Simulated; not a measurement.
**Zone-centre phonons of HfCo: input and output**

Computed with an electronic-structure code, DFT LDA, scalar-relativistic, plane waves, PAW.

Launched with:
```bash
dft run input.yaml --threads 1 --pin off --max-ram 3072MiB --backend cpu --events-out ev --progress --plain --runs-dir out
```

Input (bare energies are in eV):
```yaml
crystal:
  lattice:
    - [3.0778810906, 0.0, 0.0]
    - [0.0, 3.0778810906, 0.0]
    - [0.0, 0.0, 3.0778810906]
  atoms:
    - { symbol: Hf, position: [0.5, 0.5, 0.5] }
    - { symbol: Co, position: [0.0, 0.0, 0.0] }
basis:
  ecutwfc: 420
kpoints:
  mp_grid: { grid: [14, 14, 14] }
hamiltonian:
  xc: lda
scf:
  occupations: { method: fermi_dirac, width: 0.15 }
output:
  eigenvalues: true
phonons:
  method: dfpt
  eigenvectors: true
```

Results section of the output:
```
--- Phonons (Γ-DFPT): 2 representative perturbations + reference, on 288 of 2744 k-points (Σ response iterations 7) ---
  k mesh reduced under 8 symmetry operations, with k and −k counted as one. Each operation leaves every solved perturbation unchanged. A smaller set is not used because it would not reduce the number of displacements ...
  ASR residual: 9.792e-4 → 0.000e0 eV/Å²; symmetrization residual: 4.074e-6 eV/Å²
  ASR residual per site (eV/Å²): 7.45e-4 9.79e-4
  Γ frequencies (cm⁻¹): 0.00 0.00 0.00 173.88 173.88 173.88
  non-analytic LO–TO correction: not included (Born effective charges unavailable; polar crystals: no LO–TO splitting at Γ)
```

It took 75 s on 1 thread of Arm Neoverse V1, on a shared host, peak memory 0.98 GiB.

In a metal, frequencies and elastic constants depend on the k mesh and the smearing, soft modes and shear constants most. Spin polarisation was left out, and a magnetic state may lie lower. Spin–orbit coupling is left out, which can shift energies with elements as heavy as these.